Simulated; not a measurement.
# Li3SbS4: ¹²¹Sb nuclear quadrupole resonance

Cell: a Materials Project structure (computed, not necessarily an observed phase).

Space group Pmn2_1 (No. 31); a = 7.9603, b = 6.8495, c = 6.4136 Å.

```csv
site,Wyckoff,site symmetry,x,y,z
Li1,2a,m..,0.0000,0.1562,0.5035
Li2,4b,1,0.2451,0.3251,0.9965
Sb,2a,m..,0.0000,0.8264,0.9953
S9,2a,m..,0.0000,0.1484,0.1192
S10,2a,m..,0.0000,0.8202,0.6290
S11,4b,1,0.2414,0.6650,0.1156
```

One atom of each set is listed.

Computed with an electronic-structure code: DFT, PBE, plane waves and PAW (field gradients read without the response of the frozen cores, which leaves them typically 4 to 6 % off), with spin–orbit coupling, 420 eV cutoff, Γ-centred 4×4×5 k-points, Fermi–Dirac smearing 0.02 eV.

¹²¹Sb: I = 5/2, Q = -543.0 mb (year-2017 value). Static lattice, zero field.

(1) The simulated lines lie at 1.27, 2.54 MHz. What are |C_Q|, η and |V_zz| at Sb?

Results:

(1) For I = 5/2 and η = 0 the lines are 3|C_Q|/20 and twice that; η pulls their ratio below 2. Here |C_Q| = 8.48 MHz, η = 0.01 and |V_zz| = 0.65 × 10²¹ V/m². The calculation gives V_zz positive; the lines don't show the sign. The site has 4 S at 2.34–2.35 Å.

The largest force is 0.3 eV/Å, so the atoms aren't at the calculated equilibrium and relaxing them would move these values.

The run behind this (16 atoms in its input) needed 3.2 min of wall time on one thread of AMD EPYC 9R45 (Zen 5), with a peak memory of 2.4 GiB. Launch command: `dft run input.yaml --threads 1 --pin off --max-ram 3072MiB --backend cpu --events-out ev --progress --plain --runs-dir out`. The host was shared with other jobs. The program was a development build.
